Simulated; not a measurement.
Collinear states of VPbO$_{3}$

Level of theory: DFT PBE+U, scalar-relativistic, plane waves, PAW.

```
CELL_PARAMETERS angstrom
3.93257 0.00000 0.00000
0.00000 3.93257 0.00000
0.00000 0.00000 3.93257
ATOMIC_POSITIONS crystal
V 0.50000 0.50000 0.50000
Pb 0.00000 0.00000 0.00000
O 0.00000 0.50000 0.50000
O 0.50000 0.50000 0.00000
O 0.50000 0.00000 0.50000
```

The plane-wave cutoff is 420 eV. The Γ-centred k-mesh is 10×10×10, the occupation rule is Gaussian smearing, 0.05 eV and the U_eff on Löwdin-orthogonalised atomic d orbitals is V 3 eV. The list of starting moments (μB, in atom order) is 2 0 0 0 0 and the check for lower electronic states after the SCF is on.

All runs keep this geometry, which isn't relaxed for the lowest state (largest force there 0.000 eV/Å, pressure -1.1 GPa) and needn't be a stable compound; relaxing each order can shift differences of a few meV. A propagation vector, in units of the reciprocal vectors, doubles the cell, which takes an equally dense mesh. Site moments are spin moments in atom-centred spheres that scale with the neighbour distance. The states are those that the runs reached from these starts; a lower one can exist.

**Question.** Starts tried: ferromagnetic; antiferromagnetic, doubled cell, propagation vector (0, 0, 1/2). Which state comes out lowest, and what are the moments?

**Answer.** The lowest state is ferromagnetic, reached from the start “ferromagnetic”, with site moments (μB) V +0.90.

| start | ends | energy above lowest (meV/atom) | site moments (μB) | gap on mesh (eV) | P (GPa) |
| --- | --- | --- | --- | --- | --- |
| ferromagnetic | ferromagnetic | 0.00 | V +0.90 | metal | -1.1 |
| antiferromagnetic, doubled cell, propagation vector (0, 0, 1/2) | antiferromagnetic | 21.1 | V +0.83, V -0.83 | metal | -0.5 |

Symmetry holds off the tilts and polar distortions that many cubic perovskites undergo.

Cost: 2 runs of about 12 core-minutes in all, on AMD EPYC 7B13 (Zen 3) (shared hosts).